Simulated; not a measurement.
# ZnSe: how well frozen cores do

The same cell of ZnSe is computed with all-electron LAPW, PAW on the default files and datasets made for this crystal, to set the results side by side.

Method: DFT LDA, scalar-relativistic.

**What was measured.**

“Alloy Disordering Effects on the Thermal Conductivity and Energy Gap Temperature Dependence of Cd1−xZnxSe Ternary Crystals Grown by the Bridgman Method”, 2023, pmc:10253836 reports, for a bulk crystal of ZnSe at 300 K: band gap 2.695 ± 0.003 eV (an exciton energy, a little under the gap).

The results are compared with them further down.

### 1 The structure to begin with

The structure is cubic, space group F-43m (No. 216). Conventional cell: a = 5.668 Å, b = 5.668 Å, c = 5.668 Å, α = 90.00°, β = 90.00°, γ = 90.00°. Zn (site symmetry -43m) is surrounded by 4 Se at 2.45 Å. Se (site symmetry -43m) is surrounded by 4 Zn at 2.45 Å.

Structure file:

```cif
data_structure
_symmetry_space_group_name_H-M 'P 1'
_symmetry_Int_Tables_number 1
_cell_length_a 4.0076
_cell_length_b 4.0076
_cell_length_c 4.0076
_cell_angle_alpha 60.000
_cell_angle_beta 60.000
_cell_angle_gamma 60.000
_cell_volume 45.51
loop_
_atom_site_label
_atom_site_type_symbol
_atom_site_fract_x
_atom_site_fract_y
_atom_site_fract_z
_atom_site_occupancy
Zn1 Zn 0.00000 0.00000 0.00000 1
Se1 Se 0.75000 0.75000 0.75000 1
```

Structure: COD 9008857, as refined from experiment and not relaxed.

Atoms are numbered in the order of the input: Zn1, Se2.

### 2 All-electron LAPW

Contents of input.yaml:

```yaml
crystal:
  lattice:
    - [0.0, 2.8338, 2.8338]
    - [2.8338, 0.0, 2.8338]
    - [2.8338, 2.8338, 0.0]
  atoms:
    - { symbol: Zn, position: [0.0, 0.0, 0.0] }
    - { symbol: Se, position: [0.75, 0.75, 0.75] }
kpoints:
  mp_grid: { grid: [8, 8, 8] }
  band_path:
    path:
      - [0.0, 0.0, 0.0]
      - [-0.5, -0.5, 0.0]
      - [-0.375, -0.375, 0.25]
      - [-0.375, 0.0, 0.375]
      - [0.0, 0.0, 0.0]
      - [0.0, 0.0, 0.5]
      - [-0.5, -0.25, 0.25]
      - [-0.5, -0.5, 0.0]
    npoints: 14
scf:
  occupations: { method: fermi_dirac, width: 0.03 }
hamiltonian:
  xc: lda
  pseudopotentials: { kind: all_electron, lapw: { basis_error: 0.001 } }
output:
  forces: true
  stress: true
  eigenvalues: true
  populations: true
  dos: { projected: true, de: 0.2, e_range: [-14, 8] }
```

Command:

```console
dft run input.yaml --threads 1 --pin off --max-ram 3072MiB --backend cpu --events-out ev --progress --plain --runs-dir out
```

Output:

```text
Zn: projections on atomic orbitals take those of the free atom 1s2 2s2 2p6 3s2 3p6 3d10 4s2, of charge +0.00 (hamiltonian.pseudopotentials.projection_atoms)
Se: projections on atomic orbitals take those of the free atom 1s2 2s2 2p6 3s2 3p6 3d10 4s2 4p4, of charge +0.00 (hamiltonian.pseudopotentials.projection_atoms)
LAPW: plane waves up to 9.038 Å⁻¹, error target 1.0e-3 eV per atom; small_component_spin mean_spin; Zn in spheres of 1.247 Å, 20 of its electrons in bands, Dirac shells []; Se in spheres of 1.207 Å, 24 of its electrons in bands, Dirac shells []
Engine: dft
Pseudopotentials: kind: all_electron
Pseudopotential: Zn, LAPW, valence charge 20, Koelling and Harmon's equation, gaussian nucleus
Pseudopotential: Se, LAPW, valence charge 24, Koelling and Harmon's equation, gaussian nucleus
Functional definition: SPW92
  exchange = slater_x
  correlation = pw_c
Crystal: 2 atoms, lattice volume = 45.513 Å³
Basis set: ecut = 311.20817927719446 eV, 537 PW (Γ), exchange–correlation at level 2
Bands: 27, of which v1, the nominal top of the filled ones, is band 22 counted from 1 (21 counted from 0)
Symmetry: 24 space group operations
Space group: F-43m (ITA 216), of the structure as read, at distance tolerance 3.6e-5 Å
k-points: 29 of 512 (time reversal used)
Non-local potential: Zn, projectors of the file, none
Non-local potential: Se, projectors of the file, none
Initial density: superposition of atomic densities (chi_scale 0.1, normalization cell, long waves kept (reshape's long-wave potential 0.00 eV rms))
Initial wavefunctions: plane waves of lowest kinetic energy (no species holds an atomic orbital)
Functional: x = slater, c = lda
iter 1 solved again at ethr=1.46e-3 eV; its pass at ethr=1.00e-1 eV (dr2=6.43e-1 eV) is discarded
SCF iter   1: F=—  HF=-114841.942045 eV  |F-HF|=—  |Δ(HF+E_count)|=         —  Δρ=2.96e-2  dr2=6.44e-1  ethr=1.46e-3  ⟨swp⟩=2.0  Hψ=4933  notcnv=0
preconditioner: auto → none  [insulator: Δε(μ)=1.352 eV  Ē_g=12.145 eV  σ=0.030 eV  W_gap=1.00  n_scr=14 (ndim 8)  ℏωp=23.4 eV  f_vac=0.192  D(μ)=0.00/eV (n_scr^D=0)  ε∞_Penn≈4.7]
iter 2 solved again at ethr=7.23e-5 eV; its pass at ethr=1.46e-3 eV (dr2=3.18e-2 eV) is discarded
SCF iter   2: F=—  HF=-114841.725309 eV  |F-HF|=—  |Δ(HF+E_count)|=   2.17e-1  Δρ=9.35e-3  dr2=3.18e-2  ethr=7.23e-5  ⟨swp⟩=2.0  Hψ=4097  notcnv=0
SCF iter   3: F=—  HF=-114841.641917 eV  |F-HF|=—  |Δ(HF+E_count)|=   8.34e-2  Δρ=6.17e-3  dr2=1.37e-2  ethr=7.23e-5  ⟨swp⟩=3.0  Hψ=2555  notcnv=0
SCF iter   4: F=—  HF=-114841.632950 eV  |F-HF|=—  |Δ(HF+E_count)|=         —  Δρ=2.64e-3  dr2=2.55e-3  ethr=3.11e-5  ⟨swp⟩=2.0  Hψ=2253  notcnv=0
the basis was enlarged: its passes take 30.0 KiB over the memory plan, 1 of 1 planned eigensolver slots
SCF iter   5: F=—  HF=-114841.632234 eV  |F-HF|=—  |Δ(HF+E_count)|=   7.16e-4  Δρ=4.50e-4  dr2=5.14e-5  ethr=5.79e-6  ⟨swp⟩=2.0  Hψ=2230  notcnv=0
SCF iter   6: F=—  HF=-114841.632207 eV  |F-HF|=—  |Δ(HF+E_count)|=   2.74e-5  Δρ=5.78e-5  dr2=8.34e-7  ethr=1.17e-7  ⟨swp⟩=2.0  Hψ=2230  notcnv=0
SCF iter   7: F=-114841.632207 eV  HF=-114841.632207 eV  |F-HF|=2.91e-8  |Δ(HF+E_count)|=   9.64e-8  Δρ=5.74e-6  dr2=9.70e-9  ethr=1.90e-9  ⟨swp⟩=2.0  Hψ=2230  notcnv=0
SCF 1 converged in 7 iterations: F = -114841.632207 eV  dr2 = 9.70e-9
NSCF: frozen V_eff on 99 k-points
SCF converged after 7 iterations
Free energy (F): -114841.632207 eV
Harris-Foulkes:  -114841.632207 eV  (|F-HF|=2.91e-8)
Internal energy: -114841.632207 eV  (E = F + TS)
E sigma→0 (E₀):  -114841.632207 eV
Fermi energy:    8.259295 eV
--- Per-component energies (eV) ---
  E_band       = -2247.591329
  E_kinetic    = 117258.120154
  E_xc         = -4184.917710
  E_electrostatic = -227914.834651  (all electrons and nuclei)
  E_smearing   = -0.000000  (= −TS)
  E_closure    = 0.000000  (closes the sum)
  E_atoms      = -114834.286494  (free atoms, spherical and without spin; not in F)
  Σ components = -114841.632207   (vs F -114841.632207, Δ=0.00e0)
  Basis errors (estimates in eV, not in F): energy 4.2e-4 per atom: plane waves 4.0e-4 (2.3e-4 summed), levels above the bands 2.6e-144, relativity 3.0e-9, radial functions 2.7e-5, core shells 6.2e-10; eigenvalues (radial functions only) 1.6e-6; not estimated: angular momenta, meshes, grids; target (lapw.basis_error) 1.0e-3; muffin-tin radii Zn 1.247 Å, Se 1.207 Å
--- Forces (eV/Å), atoms counted from 1 ---
  atom   1  Zn     0.00000000    -0.00000000     0.00000000
  atom   2  Se    -0.00000000     0.00000000     0.00000000
  max |Σ_I F_I| component: 1.16e-17 eV/Å
--- Stress (GPa, compression-positive) ---
       -3.374101       0.000000      -0.000000
        0.000000      -3.374101       0.000000
       -0.000000       0.000000      -3.374101
  P = ⅓ Tr σ = -3.3741 GPa (-33.741 kbar)
--- Band table (eV; the first three rows and the last of 29) ---
  k-point 0: bands = ["-198.4867", "-138.5233", "-138.5233", "-138.5233", "-116.7019", "-71.3350", "-71.3350", "-71.3350", "-39.2829", "-39.2829", "-39.2829", "-39.2783", "-39.2783", "-5.5940", "1.0700", "1.0700", "1.0700", "1.4305", "1.4305", "7.7263", "7.7263", "7.7263", "8.7582", "13.4435", "13.4435", "13.4435", "17.3627"]
  k-point 1: bands = ["-198.4867", "-138.5233", "-138.5233", "-138.5233", "-116.7019", "-71.3350", "-71.3350", "-71.3350", "-39.2829", "-39.2829", "-39.2829", "-39.2782", "-39.2782", "-5.4933", "1.0769", "1.0856", "1.0856", "1.4291", "1.4291", "6.3432", "7.5729", "7.5729", "9.8061", "13.3535", "13.6977", "13.6977", "18.2543"]
  k-point 2: bands = ["-198.4867", "-138.5233", "-138.5233", "-138.5233", "-116.7019", "-71.3350", "-71.3350", "-71.3350", "-39.2829", "-39.2828", "-39.2828", "-39.2782", "-39.2782", "-5.2317", "1.1198", "1.1198", "1.1325", "1.4305", "1.4305", "4.6097", "7.2460", "7.2460", "10.2846", "14.0766", "14.0766", "14.1285", "18.1288"]
  k-point 28: bands = ["-198.4867", "-138.5233", "-138.5233", "-138.5233", "-116.7019", "-71.3350", "-71.3350", "-71.3350", "-39.2828", "-39.2828", "-39.2825", "-39.2783", "-39.2781", "-4.5321", "1.1860", "1.2706", "1.4005", "1.4006", "1.7312", "2.9797", "4.9287", "5.0324", "13.0735", "13.1709", "14.5358", "15.2930", "19.2425"]
--- Löwdin populations: 2 sites ---
  site symbol       q [e]
     0     Zn     28.7943
     1     Se     34.9880
  spilling = 0.003402 (of n_electrons = 64.000000)
```

Wall time 12 s (1 thread of Intel Xeon 6975P-C (Granite Rapids), shared host); peak memory 0.33 GiB.

Read from it: pressure -3.37 GPa; gap 1.03 eV, direct at Γ.

Levels at the path's labelled points, in eV from the valence-band top:

```
point  band 19  band 20  band 21  band 22  band 23  band 24  band 25
    Γ    -6.30     0.00     0.00     0.00     1.03     5.72     5.72
    X    -6.12    -4.82    -2.20    -2.20     2.81     3.33    10.50
    U    -6.03    -4.78    -3.13    -1.80     3.43     5.47     8.88
    K    -6.03    -4.78    -3.13    -1.80     3.43     5.47     8.88
    Γ    -6.30     0.00     0.00     0.00     1.03     5.72     5.72
    L    -6.14    -5.29    -0.87    -0.87     2.35     6.30     6.30
    W    -6.00    -4.75    -2.80    -2.69     5.35     5.44     6.81
    X    -6.12    -4.82    -2.20    -2.20     2.81     3.33    10.50
```

States per cell, counted by energy window (eV from the valence-band top, on a grid of 0.20 eV):

```csv
from,to,total,Zn 3d,Se 4p,Zn 4s
-10,-9,0.00,0.00,0.00,0.00
-9,-8,0.00,0.00,0.00,0.00
-8,-7,0.00,0.00,0.00,0.00
-7,-6,10.00,9.51,0.38,0.07
-6,-5,0.07,0.00,0.05,0.02
-5,-4,1.41,0.13,0.81,0.40
-4,-3,0.39,0.04,0.24,0.07
-3,-2,1.57,0.09,1.34,0.05
-2,-1,1.87,0.10,1.65,0.03
-1,0,0.69,0.04,0.62,0.00
0,1,0.00,0.00,0.00,0.00
1,2,0.01,0.00,0.00,0.01
2,3,0.23,0.00,0.05,0.11
3,4,1.43,0.00,0.29,0.47
4,5,0.89,0.00,0.17,0.23
5,6,1.37,0.00,0.14,0.15
```

[end of part 1 of 2]
